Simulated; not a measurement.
## GeSe: relaxation of cell and atoms with PBEsol+D3(BJ)

GeSe:

```xyz
2
Lattice="0.0000 2.8085 2.8085 2.8085 0.0000 2.8085 2.8085 2.8085 0.0000" Properties=species:S:1:pos:R:3 pbc="T T T"
Se    2.8085    2.8085    2.8085
Ge    0.0000    0.0000    0.0000
```

Measurements of this composition are mostly on another form, of space group No. 62.

* Program: an electronic-structure code
* Task: relaxation of cell and atoms
* Functional: PBEsol
* Dispersion: D3(BJ)
* Potentials or basis: built-in PAW
* Cutoff: 420 eV (not typed: the program's choice for these potentials)
* k mesh: 8 × 8 × 8
* Occupations: fermi-dirac, width 0.05 eV
* Spin: no spin polarisation

| Quantity | Value |
| --- | --- |
| Relaxed volume | 20.75 Å³/atom |
| Relaxed cell | a = 3.886 Å, b = 3.886 Å, c = 3.886 Å, α = 60.00°, β = 60.00°, γ = 60.00° |
| Space group after relaxing (to 0.05 Å) | Fm-3m (No. 225) |
| Energy gained by relaxing | 19.1 meV/atom |
| Ionic steps | 5 |
| Pressure after relaxing | 0.0 GPa |
| Band gap on the k mesh | 0.43 eV, direct |

Step by step:
```csv
step,energy change (eV),largest force (eV/Å),volume (Å³)
1,0.0000,0.0000,44.30
2,-0.0219,0.0000,39.78
3,-0.0384,0.0000,41.69
4,-0.0386,0.0000,41.50
5,-0.0383,0.0000,41.50
```

Final structure:
```
Se Ge
1.0
     0.00000    2.74788    2.74788
     2.74788    0.00000    2.74788
     2.74788    2.74788    0.00000
Se Ge
1 1
Direct
  0.50000 0.50000 0.50000
  0.00000 0.00000 0.00000
```

Levels at points of the mesh, in eV from the valence-band top:
| k point | band 13 | band 14 | band 15 | band 16 | band 17 | band 18 |
| --- | --- | --- | --- | --- | --- | --- |
| (0.00, 0.00, 0.00) | -2.44 | -2.44 | -2.44 | 4.34 | 4.34 | 4.34 |
| (0.00, 0.00, -0.50) | -2.20 | -2.20 | 0.00 | 0.43 | 0.57 | 0.57 |
| (0.00, -0.50, -0.50) | -6.90 | -4.47 | -4.47 | 2.47 | 6.08 | 6.08 |

Wall time 4.6 s on 2 threads of Arm Neoverse V2, with other jobs on the host, peak memory 0.33 GiB.

Caveat: the plane-wave basis is chosen anew once the cell has moved, so the energies of steps on either side of that aren't comparable; the PAW data sets come from PBE, with cores solved anew for the run's functional, which leaves a small shift of forces and pressure. A k mesh can miss the band edges.
